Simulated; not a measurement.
ZrSe2: what symmetry allows forces and stress to be

```
CELL_PARAMETERS angstrom
3.92223 0.00000 0.00000
-1.96112 3.39675 0.00000
0.00000 0.00000 6.20878
ATOMIC_POSITIONS crystal
Zr 0.00000 0.00000 0.01354
Se 0.33333 0.66667 0.24508
Se 0.66667 0.33333 0.74139
```

Computed with DFT PBE, scalar-relativistic, plane waves, PAW.

Settings: cutoff 420 eV, Γ-centred mesh 12×12×6 on the computed 3-atom cell, Gaussian smearing of 0.05 eV; no spin polarisation.

This distorted cell has space group P3m1, with 6 operations.

Question: Without a calculation: in which directions can each atom feel a force?

Answer: A force must be left unchanged by every operation that keeps its atom in place, so it lies in the space that those operations leave fixed. Atoms that the group maps onto each other feel forces of one size.
| atom | site symmetry | operations at the site | equivalent to atom | allowed force (Cartesian) |
| --- | --- | --- | --- | --- |
| Zr1 | 3m. | 6 | 1 | along (0.00, 0.00, 1.00) |
| Se2 | 3m. | 6 | 2 | along (0.00, 0.00, 1.00) |
| Se3 | 3m. | 6 | 3 | along (0.00, 0.00, 1.00) |

That leaves 3 independent force components of 9, tied by 1 condition that the forces sum to zero, so 2 remain. A relaxation in this cell that keeps the symmetry moves the atoms in these directions alone.

Question: And the stress tensor?

Answer: It must be invariant under the point group, which leaves 2 independent components: yz, xz, xy vanish; xx = yy.

Question: Do the computed values obey this?

Answer: Yes. Forces (eV/Å):
```
Zr1  0.000  0.000 -1.275
Se2  0.000  0.000  0.273
Se3  0.000  0.000  1.002
```

Stress (GPa, compression positive, xx yy zz yz xz xy): -4.10 -4.10 -1.40 0.00 0.00 0.00. The program imposes the same operations on density, forces and stress, so this confirms the analysis and is no independent test of the calculation.

The cell holds layers, and where no dispersion correction was added their binding is poorly described.

Time and hardware: the PBE single point behind this (3 atoms in its input) took 30 s (wall time) on one thread (processor not recorded). Command: `dft run input.yaml --threads 1 --pin off --max-ram 1331MiB --backend cpu --events-out ev --progress --plain --runs-dir out`. The program was a development build.
